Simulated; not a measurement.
**Calculated N-14 nuclear quadrupole resonance for Cs2ZnFeC6N6**

Cell: a computed structure from the Materials Project (it need not be an observed phase), taken as it stands.

Space group Fm-3m (No. 225); a = 10.4523 Å.

```csv
site,Wyckoff,site symmetry,x,y,z
Cs,8c,-43m,0.2500,0.2500,0.2500
Zn,4b,m-3m,0.5000,0.5000,0.5000
Fe,4a,m-3m,0.0000,0.0000,0.0000
C,24e,4m.m,0.5000,0.8198,0.5000
N,24e,4m.m,0.2932,0.5000,0.5000
```

One atom of each set is listed; the run and its k-mesh use a cell of 16 atoms with edges of 7.39, 7.39, 7.39 Å.

The numbers come from a DFT calculation (r2SCAN, plane waves and PAW, scalar-relativistic, collinear spin, 500 eV cutoff, Γ-centred 5×5×5 k-points, Fermi–Dirac smearing 0.05 eV). Start moments as typed (μB): 3 on each Fe, none on the rest.

N-14: I = 1, Q = 20.44 mb (year-2017 value). Static lattice, zero field.

**Question.** The simulated lines lie at 1.95 MHz. What are |C_Q|, η and |V_zz| at N?

**Answer.** For I = 1 the lines are ν± = (3/4)|C_Q|(1 ± η/3) and ν₀ = |C_Q|η/2. Here |C_Q| = 2.60 MHz, η = 0.00 and |V_zz| = 5.26 × 10²¹ V/m². The calculation gives V_zz negative; the lines don't show the sign. The site has 1 C at 1.18 Å, 1 Zn at 2.16 Å, angle 180°; also 1 Fe at 3.06 Å.

An axis of threefold or higher order runs through N, so V_zz lies along it and η is zero.

The largest force is 1.3 eV/Å, so the atoms aren't at the calculated equilibrium and relaxing them would move these values. The program didn't check the stability of this electronic state in full, so a lower one may lie near. The start moments die out, and the run ends without spin.

The run took 1.8 min of wall time (1.8 min of CPU time) and 1.7 GiB at its peak, on 1 thread of Intel Xeon Platinum 8488C (Sapphire Rapids) (x86_64; 64 cores open to the job, memory cap 2.5 GiB, no GPU), a shared host with a load of 0.6 a core.
